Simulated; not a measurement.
# BeSe (F-43m): further runs

Runs on BeSe. Level: PBE. Tasks: single point.

All numbers are computed with an electronic-structure code; they aren't measurements. Logs are shortened: lines on timing, memory, paths and dates and some standing lists are left out, and cuts for length are marked.

**1. The structure**

Symmetry: F-43m, No. 216, cubic system. Conventional cell: a = 5.070 Å, b = 5.070 Å, c = 5.070 Å, α = 90.00°, β = 90.00°, γ = 90.00°. Around Se (site symmetry -43m) lie 4 Be at 2.20 Å. Around Be (site symmetry -43m) lie 4 Se at 2.20 Å.

**2. Single point, PBE, 15.31 Å³/atom (volume scaled by 0.94)**

Input file input.yaml:

```yaml
crystal:
  lattice:
    - [0.0, 2.4832507856, 2.4832507856]
    - [2.4832507856, 0.0, 2.4832507856]
    - [2.4832507856, 2.4832507856, 0.0]
  atoms:
    - { symbol: Se, position: [0.75, 0.75, 0.75] }
    - { symbol: Be, position: [0.0, 0.0, 0.0] }
kpoints:
  mp_grid: { grid: [9, 9, 9] }
scf:
  occupations: { method: fermi_dirac, width: 0.05 }
hamiltonian:
  xc: pbe
  pseudopotentials: { kind: all_electron, lapw: { basis_error: 0.0005 } }
output:
  forces: true
  stress: true
  eigenvalues: true
```

Potentials or basis: all-electron LAPW, scalar-relativistic.

On the command line:

```sh
> dft run input.yaml --threads 1 --pin off --max-ram 3072MiB --backend cpu --events-out ev --progress --plain --runs-dir out
```

Output:

```text
Warning: RAYON_NUM_THREADS=1 ignored (pool sized by the plan → 1); use --threads N
LAPW: plane waves up to 8.880 Å⁻¹, error target 5.0e-4 eV per atom; small_component_spin mean_spin; Be in spheres of 0.891 Å, 4 of its electrons in bands, Dirac shells []; Se in spheres of 1.260 Å, 24 of its electrons in bands, Dirac shells [] (how accurate: hamiltonian.pseudopotentials.lapw.basis_error, Limitations)
Engine: dft, x86_64-unknown-linux-gnu
Pseudopotentials: kind: all_electron
Pseudopotential: Se, LAPW, valence charge 24, lapw/all_electron/scalar/gaussian/Se, Koelling and Harmon's equation, gaussian nucleus
Pseudopotential: Be, LAPW, valence charge 4, lapw/all_electron/scalar/gaussian/Be, Koelling and Harmon's equation, gaussian nucleus
Functional definition: PBE
  parameter kappa = 0.804
  parameter beta = 0.06672455060314922
  exchange = pbe_x(kappa = kappa, mu = beta*pi^2/3)
  correlation = pbe_c(beta = beta)
Crystal: 2 atoms, lattice volume = 30.626 Å³
Basis set: ecut = 300.4020671608339 eV, 339 PW (Γ), exchange–correlation at level 2
Bands: 18, of which v1, the nominal top of the filled ones, is band 14 counted from 1 (13 counted from 0)
Symmetry: 24 space group operations
Space group: F-43m (ITA 216), of the structure as read, at distance tolerance 3.1e-5 Å
k-points: 35 of 729 (time reversal used)
Non-local potential: Se, projectors of the file, none
Non-local potential: Be, projectors of the file, none
Initial density: superposition of atomic densities (chi_scale 0.1, normalization cell, long waves kept (reshape's long-wave potential 0.00 eV rms))
Initial wavefunctions: plane waves of lowest kinetic energy (no species holds an atomic orbital)
Functional: x = pbe(κ = 0.804, μ = 0.2195149727645171), c = pbe(β = 0.06672455060314922)
iter 1 solved again at ethr=1.93e-3 eV; its pass at ethr=1.00e-1 eV (dr2=5.41e-1 eV) is discarded
SCF iter   1: F=—  HF=-66529.187607 eV  |F-HF|=—  |Δ(HF+E_count)|=         —  Δρ=3.83e-2  dr2=5.43e-1  ethr=1.93e-3  ⟨swp⟩=2.0  Hψ=4232  notcnv=0
preconditioner: auto → none  [insulator: Δε(μ)=2.636 eV  Ē_g=12.835 eV  σ=0.050 eV  W_gap=1.00  n_scr=14 (ndim 8)  ℏωp=19.0 eV  f_vac=0.000  D(μ)=0.00/eV (n_scr^D=0)  ε∞_Penn≈3.2]
SCF iter   2: F=—  HF=-66529.049195 eV  |F-HF|=—  |Δ(HF+E_count)|=   1.38e-1  Δρ=1.56e-2  dr2=8.51e-2  ethr=1.93e-3  ⟨swp⟩=2.6  Hψ=1914  notcnv=0
iter 3 solved again at ethr=9.95e-7 eV; its pass at ethr=3.04e-4 eV (dr2=2.79e-4 eV) is discarded
SCF iter   3: F=—  HF=-66529.035380 eV  |F-HF|=—  |Δ(HF+E_count)|=   1.38e-2  Δρ=1.11e-3  dr2=2.79e-4  ethr=9.95e-7  ⟨swp⟩=2.9  Hψ=3209  notcnv=0
SCF iter   4: F=—  HF=-66529.035776 eV  |F-HF|=—  |Δ(HF+E_count)|=         —  Δρ=4.03e-4  dr2=7.02e-5  ethr=9.95e-7  ⟨swp⟩=3.0  Hψ=1847  notcnv=0
the basis was enlarged: its passes take 186.5 KiB over the memory plan, 1 of 1 planned eigensolver slots
SCF iter   5: F=—  HF=-66529.035756 eV  |F-HF|=—  |Δ(HF+E_count)|=   2.03e-5  Δρ=5.91e-5  dr2=5.02e-7  ethr=2.51e-7  ⟨swp⟩=2.0  Hψ=1750  notcnv=0
SCF iter   6: F=-66529.035757 eV  HF=-66529.035757 eV  |F-HF|=9.54e-8  |Δ(HF+E_count)|=   1.33e-6  Δρ=1.33e-5  dr2=3.13e-8  ethr=1.79e-9  ⟨swp⟩=3.0  Hψ=1890  notcnv=0
SCF 1 converged in 6 iterations: F = -66529.035757 eV  dr2 = 3.13e-8
SCF converged after 6 iterations
Free energy (F): -66529.035757 eV
Harris-Foulkes:  -66529.035757 eV  (|F-HF|=9.54e-8)
Internal energy: -66529.035757 eV  (E = F + TS)
E sigma→0 (E₀):  -66529.035757 eV
Fermi energy:    10.249311 eV
--- Per-component energies (eV) ---
  E_band       = -1754.658036
  E_kinetic    = 68100.076848
  E_xc         = -2476.713631
  E_electrostatic = -132152.398975  (all electrons and nuclei)
  E_smearing   = -0.000000  (= −TS)
  E_closure    = 0.000000  (closes the sum)
  E_atoms      = -66520.352722  (free atoms, spherical and without spin; not in F)
  Σ components = -66529.035757   (vs F -66529.035757, Δ=0.00e0)
  Basis errors (estimates in eV, not in F): energy 2.6e-4 per atom: plane waves 2.4e-4 (1.4e-4 summed), levels above the bands 3.9e-80, relativity 1.4e-8, radial functions 2.3e-5, core shells 4.2e-11; eigenvalues (radial functions only) 1.3e-6; not estimated: angular momenta, meshes, grids; target (lapw.basis_error) 5.0e-4; muffin-tin radii Be 0.891 Å, Se 1.260 Å
--- Forces (eV/Å), atoms counted from 1 ---
  atom   1  Se     0.00000000     0.00000000    -0.00000000
  atom   2  Be    -0.00000000     0.00000000    -0.00000000
  max |Σ_I F_I| component: 6.01e-17 eV/Å
--- Stress (GPa, compression-positive) ---
       11.944048      -0.000000       0.000000
       -0.000000      11.944048       0.000000
        0.000000       0.000000      11.944048
  P = ⅓ Tr σ = 11.9440 GPa (119.440 kbar)
--- Band table (eV; the first three rows and the last of 35) ---
  k-point 0: bands = ["-198.1516", "-137.6201", "-137.6201", "-137.6201", "-90.4974", "-37.8528", "-37.8528", "-37.8528", "-37.8442", "-37.8442", "-5.5044", "9.0280", "9.0280", "9.0280", "14.0175", "14.0175", "14.0175", "14.2113"]
  k-point 1: bands = ["-198.1516", "-137.6201", "-137.6201", "-137.6201", "-90.4974", "-37.8527", "-37.8527", "-37.8527", "-37.8442", "-37.8442", "-5.3628", "7.8272", "8.8239", "8.8239", "13.9317", "14.3462", "14.3462", "15.5326"]
  k-point 2: bands = ["-198.1516", "-137.6201", "-137.6201", "-137.6201", "-90.4974", "-37.8524", "-37.8523", "-37.8523", "-37.8442", "-37.8442", "-4.9640", "5.7501", "8.4013", "8.4013", "13.8657", "14.9223", "14.9223", "17.6464"]
  k-point 34: bands = ["-198.1516", "-137.6201", "-137.6201", "-137.6201", "-90.4973", "-37.8519", "-37.8514", "-37.8501", "-37.8445", "-37.8436", "-3.3223", "4.0004", "4.7238", "5.5453", "14.9570", "15.8712", "16.7722", "18.5708"]
```

Run time: 4.3 s. Hardware: 1 thread of Intel Xeon 6975P-C (Granite Rapids), shared host; peak memory 0.28 GiB.

Results:

```
Free energy            : -66529.0358 eV
Pressure               : 11.9 GPa
Band gap on the k mesh : 2.47 eV, indirect (least direct gap 4.99 eV)
```

Caveat: an odd mesh through Γ misses points on the zone boundary, where band edges often lie.

**3. Single point, PBE, 15.64 Å³/atom (volume scaled by 0.96)**

Changes to input.yaml since step 2:

```diff
@@ -2,5 +2,5 @@
   lattice:
-    - [0.0, 2.4832507856, 2.4832507856]
-    - [2.4832507856, 0.0, 2.4832507856]
-    - [2.4832507856, 2.4832507856, 0.0]
+    - [0.0, 2.5007390434, 2.5007390434]
+    - [2.5007390434, 0.0, 2.5007390434]
+    - [2.5007390434, 2.5007390434, 0.0]
   atoms:
```

Potentials or basis: all-electron LAPW, scalar-relativistic.

On the command line:

```sh
> dft run input.yaml --threads 1 --pin off --max-ram 3072MiB --backend cpu --events-out ev --progress --plain --runs-dir out
```

Wall time 4.3 s (1 thread of Intel Xeon 6975P-C (Granite Rapids), shared host); peak memory 0.28 GiB.

It converged, with:

- Free energy: -66529.0793 eV
- Pressure: 9.5 GPa
- Band gap on the k mesh: 2.52 eV, indirect (least direct gap 5.00 eV)

Caveat: an odd mesh through Γ misses points on the zone boundary, where band edges often lie.

**4. Single point, PBE, 15.96 Å³/atom (volume scaled by 0.98)**

Changes to input.yaml since step 3:

```diff
@@ -2,5 +2,5 @@
   lattice:
-    - [0.0, 2.5007390434, 2.5007390434]
-    - [2.5007390434, 0.0, 2.5007390434]
-    - [2.5007390434, 2.5007390434, 0.0]
+    - [0.0, 2.5179860645, 2.5179860645]
+    - [2.5179860645, 0.0, 2.5179860645]
+    - [2.5179860645, 2.5179860645, 0.0]
   atoms:
```

On the command line:

```sh
> dft run input.yaml --threads 1 --pin off --max-ram 3072MiB --backend cpu --events-out ev --progress --plain --runs-dir out
```

It took 4.2 s on 1 thread of Intel Xeon 6975P-C (Granite Rapids), shared host; peak memory 0.28 GiB.

The run converged. Its results:

```
Free energy            : -66529.1136 eV
Pressure               : 7.3 GPa
Band gap on the k mesh : 2.57 eV, indirect (least direct gap 4.85 eV)
```

Caveat: an odd mesh through Γ misses points on the zone boundary, where band edges often lie.

**5. Single point, PBE, 16.29 Å³/atom**

Changes to input.yaml since step 4:

```diff
@@ -2,5 +2,5 @@
   lattice:
-    - [0.0, 2.5179860645, 2.5179860645]
-    - [2.5179860645, 0.0, 2.5179860645]
-    - [2.5179860645, 2.5179860645, 0.0]
+    - [0.0, 2.535, 2.535]
+    - [2.535, 0.0, 2.535]
+    - [2.535, 2.535, 0.0]
   atoms:
```

On the command line:

```sh
> dft run input.yaml --threads 1 --pin off --max-ram 3072MiB --backend cpu --events-out ev --progress --plain --runs-dir out
```

It took 4.2 s on 1 thread of Intel Xeon 6975P-C (Granite Rapids), shared host; peak memory 0.28 GiB.

Results (log left out):

```yaml
Free_energy: -66529.1393 eV
Pressure: 5.3 GPa
Band_gap_on_the_k_mesh: 2.62 eV, indirect (least direct gap 4.70 eV)
```

Caveat: an odd mesh through Γ misses points on the zone boundary, where band edges often lie.

**6. Single point, PBE, 16.62 Å³/atom (volume scaled by 1.02)**

Changes to input.yaml since step 5:

```diff
@@ -2,5 +2,5 @@
   lattice:
-    - [0.0, 2.535, 2.535]
-    - [2.535, 0.0, 2.535]
-    - [2.535, 2.535, 0.0]
+    - [0.0, 2.5517885687, 2.5517885687]
+    - [2.5517885687, 0.0, 2.5517885687]
+    - [2.5517885687, 2.5517885687, 0.0]
   atoms:
```

Potentials or basis: all-electron LAPW, scalar-relativistic.

On the command line:

```sh
> dft run input.yaml --threads 1 --pin off --max-ram 3072MiB --backend cpu --events-out ev --progress --plain --runs-dir out
```

Run time: 4.5 s. Hardware: 1 thread of Intel Xeon 6975P-C (Granite Rapids), shared host; peak memory 0.28 GiB.

It converged, with:

```yaml
Free_energy: -66529.1573 eV
Pressure: 3.5 GPa
Band_gap_on_the_k_mesh: 2.66 eV, indirect (least direct gap 4.54 eV)
```

Caveat: an odd mesh through Γ misses points on the zone boundary, where band edges often lie.

**7. Single point, PBE, 16.94 Å³/atom (volume scaled by 1.04)**

Changes to input.yaml since step 6:

```diff
@@ -2,5 +2,5 @@
   lattice:
-    - [0.0, 2.5517885687, 2.5517885687]
-    - [2.5517885687, 0.0, 2.5517885687]
-    - [2.5517885687, 2.5517885687, 0.0]
+    - [0.0, 2.5683590887, 2.5683590887]
+    - [2.5683590887, 0.0, 2.5683590887]
+    - [2.5683590887, 2.5683590887, 0.0]
   atoms:
```

On the command line:

```sh
> dft run input.yaml --threads 1 --pin off --max-ram 3072MiB --backend cpu --events-out ev --progress --plain --runs-dir out
```

It took 4.3 s on 1 thread of Intel Xeon 6975P-C (Granite Rapids), shared host; peak memory 0.28 GiB.

It converged, with:

```
Free energy            : -66529.1682 eV
Pressure               : 1.9 GPa
Band gap on the k mesh : 2.70 eV, indirect (least direct gap 4.40 eV)
```

Caveat: an odd mesh through Γ misses points on the zone boundary, where band edges often lie.

**8. Single point, PBE, 17.27 Å³/atom (volume scaled by 1.06)**

Changes to input.yaml since step 7:

```diff
@@ -2,5 +2,5 @@
   lattice:
-    - [0.0, 2.5683590887, 2.5683590887]
-    - [2.5683590887, 0.0, 2.5683590887]
-    - [2.5683590887, 2.5683590887, 0.0]
+    - [0.0, 2.5847185048, 2.5847185048]
+    - [2.5847185048, 0.0, 2.5847185048]
+    - [2.5847185048, 2.5847185048, 0.0]
   atoms:
```

On the command line:

```sh
> dft run input.yaml --threads 1 --pin off --max-ram 3072MiB --backend cpu --events-out ev --progress --plain --runs-dir out
```

It took 3.9 s on 1 thread of Intel Xeon 6975P-C (Granite Rapids), shared host; peak memory 0.28 GiB.

The run converged. Its results:

```yaml
Free_energy: -66529.1727 eV
Pressure: 0.4 GPa
Band_gap_on_the_k_mesh: 2.74 eV, indirect (least direct gap 4.26 eV)
```

Caveat: an odd mesh through Γ misses points on the zone boundary, where band edges often lie.

**9. For comparison**

An earlier run on the cell as given: functional PBE; potentials or basis all-electron LAPW, scalar-relativistic; cutoff 258 eV (chosen from the basis error); basis error allowed 0.001 eV/atom; k mesh 9 × 9 × 9; occupations fermi-dirac, width 0.05 eV; no spin polarisation.

- Pressure: 5.4 GPa
- Band gap on the k mesh: 2.62 eV, indirect (least direct gap 4.70 eV)
- Loewdin charges: Se -1.04; Be +1.37 e
